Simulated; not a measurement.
AgAu: the effect of functional

Crystal: AgAu.

```xyz
2
Lattice="1.4672 0.8471 4.7620 -1.4672 0.8471 4.7620 0.0000 -1.6942 4.7620" Properties=species:S:1:pos:R:3 pbc="T T T"
Au    0.0000    0.0000    7.1430
Ag    0.0000    0.0000    0.0000
```

The cell comes from a database or a generator and needn't be the stable form of this composition.

The cell isn't the ideal one: volume scaled by 1.02.

Alike in all runs:

* Program: an electronic-structure code
* Task: single point
* Potentials or basis: built-in PAW
* k mesh: 11 × 11 × 11
* Occupations: fermi-dirac, width 0.05 eV
* Spin: no spin polarisation

```csv
functional,cutoff,pressure (GPa)
LDA,420 eV (not typed: the program's choice for these potentials),-11.3
PBEsol,420 eV (not typed: the program's choice for these potentials),?
r2SCAN,500 eV (not typed: the program's choice for these potentials),-2.6
```

**Question.** What does the run with functional PBEsol give?

**Answer.** Pressure -6.9 GPa.

Caveats: the PAW data sets come from PBE, with cores solved anew for the run's functional, which leaves a small shift of forces and pressure.

Wall-clock times with 2 atoms in the input: PBEsol single point, 4 s; LDA single point, 6.6 s; r2SCAN single point, 11 s. They ran on one thread of Intel Xeon at 2.3 GHz. Each time covers all that its run computed. The hosts were shared with other jobs. The program was a development build.
